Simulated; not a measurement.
Runs of the program on GdZn. The structure is cubic, space group Pm-3m (No. 221). The conventional cell has a = 3.618 Å, b = 3.618 Å, c = 3.618 Å, α = 90.00°, β = 90.00°, γ = 90.00°. Gd (site symmetry m-3m) has 8 Zn at 3.13 Å as nearest neighbours. Zn (site symmetry m-3m) has 8 Gd at 3.13 Å as nearest neighbours.

```tsv
cell	pressure (GPa)	moment (μB)
relaxed to 5 GPa	5.0	(a)
relaxed to 10 GPa	10.0	7.40
relaxed	0.0	7.42
relaxed to 30 GPa	30.0	7.37
relaxed to 20 GPa	20.0	7.37
```

Alike in all rows: task relaxation of cell and atoms; level PBEsol; potentials or basis all-electron LAPW, scalar-relativistic; spin collinear, ferromagnetic start; k mesh 7 × 7 × 7; smearing fermi-dirac 0.05 eV; basis error allowed 0.001 eV/atom.

**Question.** Fill in the values left out.

**Answer.** (a) 7.41.

Caveats: an open f shell can end in a state above the lowest.

Time and hardware: 5 timed runs behind this (PBEsol cell relaxation; inputs of 2 atoms) took 2 to 3.2 min of wall time each (median 2.5 min), on 2 threads of Intel Xeon at 2.5 GHz (Skylake/Cascade Lake). The hosts were shared with other jobs. The program was a development build.
